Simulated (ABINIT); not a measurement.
The system is MoPt.

```xyz
2
Lattice="2.8215 0.0000 0.0000 -1.4107 2.4435 0.0000 0.0000 0.0000 4.5271" Properties=species:S:1:pos:R:3 pbc="T T T"
Pt    0.0000    1.6290    2.2635
Mo    1.4107    0.8145    0.0000
```

The cell comes from a database or a generator and needn't be the stable form of this composition.

| Item | Value |
| --- | --- |
| Program | ABINIT 10.8.3 (patched build) |
| Task | relaxation of cell and atoms |
| Functional | PBE |
| Dispersion | D3 |
| Potentials or basis | JTH PAW PBE v2.0 |
| Cutoff | 435 eV |
| k mesh | 11 × 11 × 6 |
| Occupations | fermi-dirac, width 0.05 eV |
| Spin | no spin polarisation |

At the start: pressure -9.0 GPa; volume 15.61 Å³/atom.

Q: How do energy, volume and symmetry change on relaxing?

A: Over 5 steps the energy falls by 15.4 meV/atom and the volume is 15.09 Å³/atom (-3.3 %); space group P-6m2 (No. 187, to 0.05 Å).

Step by step:
| step | energy change (eV) | largest force (eV/Å) | pressure (GPa) | volume (Å³) |
| --- | --- | --- | --- | --- |
| 1 | 0.0000 | 0.0000 | -8.99 | 31.21 |
| 2 | -0.0229 | 0.0000 | -4.19 | 30.63 |
| 3 | -0.0306 | 0.0000 | 0.23 | 30.15 |
| 4 | -0.0296 | 0.0000 | 0.03 | 30.16 |
| 5 | -0.0307 | 0.0000 | -0.10 | 30.18 |

Final structure:
```xyz
2
Lattice="2.7863 0.0000 0.0000 -1.3931 2.4130 0.0000 0.0000 0.0000 4.4883" Properties=species:S:1:pos:R:3 pbc="T T T"
Pt    0.0000    1.6087    2.2442
Mo    1.3931    0.8043    0.0000
```

Caveat: the log and the count of SCF iterations are those of the last ABINIT call alone; pairwise dispersion overbinds metals, which lowers pressure and volume.

Timing: the PBE+D3 cell relaxation behind this (2 atoms in its input) needed 2.8 min of wall time on one thread of Arm Neoverse V1. The host was shared, so the time is rough.
